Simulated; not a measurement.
# BaTiO3: from the start to rest

Aim: in BaTiO3, a borrowed structure type, volume estimated, relax cell and atoms, then read levels, charges and fields where it ends.

Program: an electronic-structure code. Level of theory: DFT, PBE, spin-orbit coupling, plane waves, PAW. These are calculated values, not measurements.

## 1. The system as given

The structure is cubic, space group Pm-3m (No. 221). The conventional cell has a = 4.137 Å, b = 4.137 Å, c = 4.137 Å, α = 90.00°, β = 90.00°, γ = 90.00°. Ti (site symmetry m-3m) has 6 O at 2.07 Å as nearest neighbours. O (site symmetry 4/mmm) has 2 Ti at 2.07 Å and 4 Ba at 2.93 Å as nearest neighbours. Ba (site symmetry m-3m) has 12 O at 2.93 Å as nearest neighbours.

The coordinates stand in the input below.

It starts from an earlier solution of the starting cell (checkpoint.read).

## 2. The walk to rest

File input.yaml:

```yaml
crystal:
  lattice:
    - [4.137465, 0.0, 0.0]
    - [0.0, 4.137465, 0.0]
    - [0.0, 0.0, 4.137465]
  atoms:
    - { symbol: Ti, position: [0.5, 0.5, 0.5], spin: 1, spin_axis: [0.0, 0.0, 1.0] }
    - { symbol: O, position: [0.5, 0.5, 0.0] }
    - { symbol: O, position: [0.0, 0.5, 0.5] }
    - { symbol: O, position: [0.5, 0.0, 0.5] }
    - { symbol: Ba, position: [0.0, 0.0, 0.0] }
  symmetry: { tolerance: 0.0003 }
kpoints:
  mp_grid: { grid: [6, 6, 6], shift: [0, 0, 0] }
magnetization:
  noncollinear: true
  spin_orbit: true
scf:
  occupations: { method: cold, width: 0.0252 }
  lower_state_search: "off"
hamiltonian:
  pseudopotentials: { kind: paw_fr }
  xc: pbe
basis:
  ecutwfc: 420
  fft_grid_basis: typed
relax:
  max_steps: 80
  cell: { p_target: 0.0 }
  f_tol: 0.03
output:
  forces: true
  stress: true
  eigenvalues: true
  bader: true
  populations: true
  elf: true
  write_potential: true
  volumetric_format: npy
  dos:
    e_range: [-12, 8]
    de: 0.05
    projected: { site_lists: { Ba: [Ba], O: [O], Ti: [Ti] } }
    method: { smearing: { sigma: 0.1, scheme: gaussian } }
checkpoint:
  read: saved_state
```

The run is started by

```console
$ dft run input.yaml --threads 2 --pin off --max-ram 2560MiB --backend cpu --events-out ev --progress --plain --runs-dir out
```

Before running it: what results should come out? Wanted: moves; energy gained; largest move; cell; volume; pressure at the end; gap; least direct gap; Bader charges.

As calculated:

| quantity | value |
| --- | --- |
| moves | 4 |
| energy gained | 48.9 meV/atom |
| largest move | 0.00 Å |
| space group (0.01 Å), before / after | Pm-3m / Pm-3m |
| cell | a = 4.019 Å, b = 4.019 Å, c = 4.019 Å, α = 90.00°, β = 90.00°, γ = 90.00° |
| volume | 12.99 Å³/atom (-8.3 %) |
| pressure at the end | 0.00 GPa |
| formation energy (elements from separate runs) | -3.09 eV/atom |
| gap (mesh) | 1.77 eV, indirect |
| least direct gap | 1.84 eV |
| Bader charges | Ti +2.22, O -1.25, Ba +1.54 e |
| moments | none |

In words: The volume shrank by 8.3 %, and the atoms end where they began within the cell; the energy fell by 48.9 meV per atom. With 8 symmetry operations imposed, the end may be a saddle point towards distortions that break them. There is a gap of 1.77 eV, with the least direct gap at 1.84 eV; within 0.7 eV of the edges the states project mainly on O p (95 %) below and Ti d (91 %) above. A semilocal functional usually gives too small a gap. By Bader's partition Ti gives up most (+2.22 e) and O takes most (-1.25 e). The state carries no moments.

**Sources of the measured values.**

Bulk $\mathrm{BaTiO_3}$ is a cubic perovskite ($Pm\bar{3}m$) above its Curie point and tetragonal just below it. In single crystals made by solid-state growth, the permittivity at 500 kHz peaks near $136\,^{\circ}\mathrm{C}$ on cooling, while the longitudinal acoustic mode seen by Brillouin scattering jumps near $132\,^{\circ}\mathrm{C}$ [3]. The dielectric constant of a sintered ceramic also places the transition at $132\,^{\circ}\mathrm{C}$ [4]. Calorimetry on a commercial reagent gives 398 K [2], but its 25 K steps fix the transition less closely. Above the transition, the Brillouin shifts for phonons along $\langle 100\rangle$, in backscattering at 532 nm, are about 53 GHz (longitudinal) and 41 GHz (transverse) [3]. A static calculation on the ideal cubic cell finds unstable polar modes, which anharmonic motion stabilises in the hot crystal.

At room temperature the bulk is tetragonal, but fine powders can look cubic. Diffuse reflectance of nanocrystalline powders described as cubic, read from the first derivative of the spectrum, gives optical gaps of 3.20 eV for a sol-gel product calcined at $700\,^{\circ}\mathrm{C}$, with minor $\mathrm{Ba_2TiO_4}$, and 3.28 eV for a commercial nanocrystalline reference [1]. Kubelka-Munk analysis of the same samples gives gaps 0.1 to 0.2 eV lower [1], so the choice of reading matters about as much as the difference between the powders. Local off-centring of titanium, which can persist in powders that look cubic on average, tends to widen the gap relative to the ideal cubic cell.

Sources

[1] "Influence of Rapid Heat Treatment on the Photocatalytic Activity and Stability of Barium Titanates Against a Broad Range of Pollutants" (2024, doi:10.3390/molecules29225350)
[2] "Heat Capacity and Thermodynamic Functions of Titanium-Manganites of Lanthanum, Lithium and Sodium of LaLi2TiMnO6 and LaNa2TiMnO6" (2023, doi:10.3390/molecules28135194)
[3] "Precursor Phenomena of Barium Titanate Single Crystals Grown Using a Solid-State Single Crystal Growth Method Studied with Inelastic Brillouin Light Scattering and Birefringence Measurements" (2018, doi:10.3390/molecules23123171)
[4] "BaTiO3 Functional Perovskite as Photocathode in Microbial Fuel Cells for Energy Production and Wastewater Treatment" (2023, doi:10.3390/molecules28041894)

The run behind this (5 atoms in its input) took 3.2 min on 2 threads (processor not recorded). The program was a development build.
